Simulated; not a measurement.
# NaInO2: an axial (c/a) deformation path

One table from this session's results is given with a row withheld; the runs are named, their logs left out.

Program: an electronic-structure code. Level of theory: DFT PBE, scalar-relativistic, plane waves, PAW. These are calculated values, not measurements.

## Starting point

It takes space group R-3m (No. 166, trigonal). Conventional cell: a = 3.246 Å, b = 3.246 Å, c = 16.278 Å, α = 90.00°, β = 90.00°, γ = 120.00°. Na (site symmetry -3m) is surrounded by 6 O at 2.43 Å. Around In (site symmetry -3m) lie 6 O at 2.21 Å. O (site symmetry 3m) is surrounded by 3 In at 2.21 Å and 3 Na at 2.43 Å.

Structure file:

```
CELL_PARAMETERS angstrom
1.62288 0.93697 5.42613
-1.62288 0.93697 5.42613
0.00000 -1.87394 5.42613
ATOMIC_POSITIONS crystal
Na 0.50000 0.50000 0.50000
In 0.00000 0.00000 0.00000
O 0.73845 0.73845 0.73845
O 0.26155 0.26155 0.26155
```

The structure comes from the Materials Project (structure only).

Set-up of the first run:

Contents of input.yaml:

```yaml
crystal:
  lattice:
    - [1.6228770502, 0.9369685018, 5.4261265809]
    - [-1.6228770502, 0.9369685018, 5.4261265809]
    - [0.0, -1.8739370036, 5.4261265809]
  atoms:
    - { symbol: Na, position: [0.5, 0.5, 0.5] }
    - { symbol: In, position: [0.0, 0.0, 0.0] }
    - { symbol: O, position: [0.73844513, 0.73844513, 0.73844513] }
    - { symbol: O, position: [0.26155487, 0.26155487, 0.26155487] }
basis:
  ecutwfc: 420
kpoints:
  mp_grid: { grid: [6, 6, 6] }
hamiltonian:
  xc: pbe
scf:
  occupations: { method: gaussian, width: 0.1 }
output:
  forces: true
  stress: true
  eigenvalues: true
```

Steps of the session up to this table: Quick check of gap, pressure and forces; Point ρ = 0.850; At ρ = 1.200; ρ = 0.920; ρ = 1.100; ρ = 0.960.

One table of the session follows, with a row left open; its other results are not shown here.

It belongs to the step «The scan collected». 

| ρ | ΔE (meV/atom) | pressure (GPa) | gap on the mesh (eV) |
| --- | --- | --- | --- |
| 0.850 | 78.2 | 1.6 | 1.57 |
| 0.920 | ? | ? | ? |
| 0.960 | 5.5 | 4.2 | 2.11 |
| 1.000 | 0.0 | 4.9 | 2.12 |
| 1.100 | 34.9 | 6.6 | 1.99 |
| 1.200 | 135.7 | 7.8 | 1.67 |

**Question.** Estimate the row for ρ = 0.920.

Worked estimate for «ΔE (meV/atom)». A straight line through the neighbours (0.850, 78.2) and (0.960, 5.5) gives 78.2 + (5.5 − 78.2) × (0.920 − 0.850) / (0.960 − 0.850) = 31.9; a parabola fitted to 3 rows on both sides gives 22.2.

The run gave: ΔE (meV/atom): 22.3; pressure (GPa): 3.3; gap on the mesh (eV): 1.95. In «ΔE (meV/atom)» the line misses by +9.6 and the parabola by -0.1.

Run times: 6 of the runs behind this (PBE single point; inputs of 4 atoms) took 2.4 to 16 s of wall time each (median 14 s), on 1 to 4 threads of Intel Xeon Platinum 8375C (Ice Lake), where recorded. Some hosts were shared, and the program was a development build.
